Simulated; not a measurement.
# ZnS (Wurtzite-2H): band structure with r2SCAN

**Experimental background.**

A printed reference work, monograph reports, for a bulk crystal of ZnS at 4 K: band gap 3.911 eV (direct).

Crystal: ZnS (Wurtzite-2H).

```
CELL_PARAMETERS angstrom
3.81100 0.00000 0.00000
-1.90550 3.30042 0.00000
0.00000 0.00000 6.23400
ATOMIC_POSITIONS crystal
Zn 0.66667 0.33333 0.50000
Zn 0.33333 0.66667 0.00000
S 0.66667 0.33333 0.88500
S 0.33333 0.66667 0.38500
```

```yaml
Program: an electronic-structure code
Task: band structure
Functional: r2SCAN
Potentials_or_basis: all-electron LAPW, scalar-relativistic
Cutoff: 264 eV (chosen from the basis error)
Basis_error_allowed: 0.002 eV/atom
k_mesh: 8 × 8 × 5
Occupations: fermi-dirac, width 0.05 eV
Spin: no spin polarisation
```

The pressure is 0.2 GPa, the largest force is 0.318 eV/Å and the band gap on the k mesh is 2.83 eV, direct. The band gap along the path is 2.82 eV, direct.

Forces in eV/Å, atoms in the order of the input:
```
Zn   0.000  0.000  0.318
Zn   0.000  0.000  0.318
S    0.000  0.000 -0.318
S    0.000  0.000 -0.318
```

Stress tensor (GPa, compression positive):
```
 0.80  0.00  0.00
 0.00  0.80  0.00
 0.00  0.00 -1.11
```

Levels at the corners of the path, in eV from the valence-band top:
```
point  band 31  band 32  band 33  band 34  band 35  band 36  band 37  band 38
    Γ    -0.87    -0.01    -0.01     0.00     2.82     3.51     6.77     6.77
    M    -3.22    -2.31    -1.59    -1.00     4.00     4.78     5.52     7.58
    K    -3.97    -2.26    -2.26    -2.26     4.75     6.48     6.48     8.28
    Γ    -0.87    -0.01    -0.01     0.00     2.82     3.51     6.77     6.77
    A    -0.46    -0.46    -0.46    -0.46     4.05     4.05     7.20     7.20
    L    -1.70    -1.70    -1.56    -1.56     4.03     4.03     5.57     5.57
    H    -3.18    -3.18    -1.29    -1.29     5.03     5.03     6.83     6.83
    A    -0.46    -0.46    -0.46    -0.46     4.05     4.05     7.20     7.20
```

Run time: 35 s on 2 threads of Arm Neoverse V1, on a shared host, peak memory 0.47 GiB.

A measured gap of ZnS is 3.911 eV (direct; 4 K; a printed reference work, monograph); the calculated 2.82 eV misses it by -1.09 eV. The value is that of r2SCAN, without temperature or zero-point motion.
